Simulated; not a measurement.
Space group Fd-3m:1 (No. 227). a = 7.639 Å, b = 7.639 Å, c = 7.639 Å, α = 90.00°, β = 90.00°, γ = 90.00°
```json
{"atom": "Sr", "site": "8a", "symmetry": "-43m", "x": "0.5000", "y": "0.0000", "z": "0.5000"}
{"atom": "Ir", "site": "16d", "symmetry": ".-3m", "x": "0.1250", "y": "0.6250", "z": "0.1250"}
```

Equation of state of this SrIr2 structure (not necessarily the ground state), with shape and atoms relaxed at each volume where symmetry leaves them free. It has no gap at any of these volumes. The calculation used DFT PBEsol, scalar-relativistic, plane waves, PAW.

Cutoff 420 eV; k points 8×8×8 on the computed 6-atom cell (Γ-centred); Gaussian smearing, width 0.10 eV; no spin polarisation.

```json
{"V (Å³/atom)": "17.462", "E − E(largest V) (meV/atom)": "7.67", "P (GPa)": "11.97"}
{"V (Å³/atom)": "18.020", "E − E(largest V) (meV/atom)": "-22.22", "P (GPa)": "5.47"}
{"V (Å³/atom)": "18.577", "E − E(largest V) (meV/atom)": "-31.34", "P (GPa)": "0.00"}
{"V (Å³/atom)": "19.134", "E − E(largest V) (meV/atom)": "-23.00", "P (GPa)": "-4.60"}
{"V (Å³/atom)": "19.692", "E − E(largest V) (meV/atom)": "0.00", "P (GPa)": "-8.46"}
```

Task: Fit a third-order Birch–Murnaghan equation to E(V).

Result: V0 = 18.57 Å³/atom, B0 = 167 GPa, B0' = 4.8.

Spin-orbit coupling is left out, which matters for the bands of heavy elements.

Wall time of the runs with 6 atoms in the input, where recorded: PBEsol single point (7 runs), 7.6 to 8.8 s each; PBEsol cell relaxation, 38 s. They ran on one thread of Arm Neoverse V2. Each time covers all that its run computed. The hosts were shared, so the times are rough. The program was a development build.
